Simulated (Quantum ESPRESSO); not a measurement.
Crystal: TaRu.

```
Ta Ru
1.0
     3.05300    0.00000    0.00000
     0.00000    3.05300    0.00000
     0.00000    0.00000    3.38900
Ta Ru
1 1
Direct
  0.50000 0.50000 0.50000
  0.00000 0.00000 0.00000
```

| Property | Result |
| --- | --- |
| Program | Quantum ESPRESSO 7.5 |
| Task | single point |
| Functional | PBE |
| Potentials or basis | SSSP 1.3 efficiency PBE |
| Cutoff | 816 eV |
| Density cutoff | 5987 eV |
| k mesh | 9 × 9 × 8 |
| Occupations | fermi-dirac, width 0.05 eV |
| Spin | no spin polarisation |

On this cell: pressure 2.9 GPa; largest force under 0.003 eV/Å; band gap on the k mesh none (metal or under the smearing width).

The same run follows on a disturbed copy (atoms moved at random, drawn with an rms of 0.05 Å):

```
Ta Ru
1.0
     3.05300    0.00000    0.00000
     0.00000    3.05300    0.00000
     0.00000    0.00000    3.38900
Ta Ru
1 1
Cartesian
  1.5321 1.5535 1.6426
  0.0031 -0.0203 -0.0122
```

**Question.** What does the disturbed cell give?

**Answer.** The energy (extrapolated to zero smearing) moves by +5.0 meV/atom; pressure 3.2 GPa; largest force 0.331 eV/Å; band gap on the k mesh none (metal or under the smearing width).

Forces in eV/Å, atoms in the order of the input:
```
Ta  -0.013 -0.254  0.212
Ru   0.013  0.254 -0.212
```

Stress tensor (GPa, compression positive):
```
 3.01  0.01  0.00
 0.01  2.83 -0.03
 0.00 -0.03  3.63
```

Cost: of two timed runs behind this (PBE single point; inputs of 2 atoms), the shorter needed 35 s of wall time and the longer 2.1 min, on one thread of Arm Neoverse V2. Launch command of the longer: `OMP_NUM_THREADS=1 pw.x -in pw.in > pw.out`. The hosts were shared with other jobs, which can slow a run.
